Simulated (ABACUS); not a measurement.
**La: relaxation of cell and atoms with PBE**

Crystal: La.

```
La
1.0
    -2.12383    2.12383    2.12383
     2.12383   -2.12383    2.12383
     2.12383    2.12383   -2.12383
La
1
Direct
  0.00000 0.00000 0.00000
```

This isn't the form of La at room conditions, which is double hcp.

```json
{"Program": "ABACUS 3.10.1", "Task": "relaxation of cell and atoms", "Functional": "PBE", "Potentials or basis": "PseudoDojo NC SR 0.4.1 PBE standard", "Cutoff": "1510 eV", "Density cutoff": "6041 eV", "Basis": "plane waves", "k mesh": "6 × 6 × 6", "Occupations": "fermi-dirac, width 0.05 eV", "Spin": "no spin polarisation", "Target pressure": "5 GPa", "Radial cutoff of the potentials (pseudo_rcut)": "7 bohr", "Max steps of the relaxation": "60", "Force threshold": "0.005 eV/Å", "Optimiser": "cg", "Stress threshold": "1 kbar", "SCF threshold on the density": "1e-08", "Max SCF steps": "100", "Eigensolver": "dav", "Mixing": "broyden", "Mixing share": "0.7", "Symmetry key": "1", "Bands": "10"}
```

- Relaxed volume: 32.56 Å³/atom
- Relaxed cell: a = 3.484 Å, b = 3.484 Å, c = 3.484 Å, α = 109.47°, β = 109.47°, γ = 109.47°
- Space group after relaxing (to 0.05 Å): Im-3m (No. 229)
- Energy change on relaxing (the enthalpy is what falls): +91.0 meV/atom
- Ionic steps: 3
- Pressure after relaxing: 5.0 GPa
- Band gap on the k mesh: none (metal or under the smearing width)

The path:
```tsv
step	energy change (eV)	largest force (eV/Å)	pressure (GPa)	volume (Å³)
1	0.0000	0.0000	0.44	38.32
2	0.0964	0.0000	5.17	32.39
3	0.0910	0.0000	4.97	32.56
```

Final structure:
```xyz
1
Lattice="-2.0116 2.0116 2.0116 2.0116 -2.0116 2.0116 2.0116 2.0116 -2.0116" Properties=species:S:1:pos:R:3 pbc="T T T"
La    0.0000    0.0000    0.0000
```

Levels at points of the mesh, in eV from the Fermi level:
```
           k point  band 2  band 3  band 4  band 5  band 6  band 7  band 8  band 9
(0.00, 0.00, 0.00)  -15.37  -15.37  -15.37   -3.04    1.63    1.63    1.63    2.55
(0.50, 0.50, 0.00)  -17.35  -15.98  -15.41   -2.00   -0.33    1.61    1.80    2.44
(0.50, 0.50, 0.50)  -16.69  -16.69  -16.69   -2.28   -2.28    2.04    2.04    2.04
```

It took 9.7 s on 4 MPI ranks on Intel(R) Xeon(R) 6975P-C (Granite Rapids), on a shared host, peak memory 0.4 GiB a rank.

Caveat: the volume moved by over 15 %. The run has no spin-orbit coupling, so splittings on La are missing.
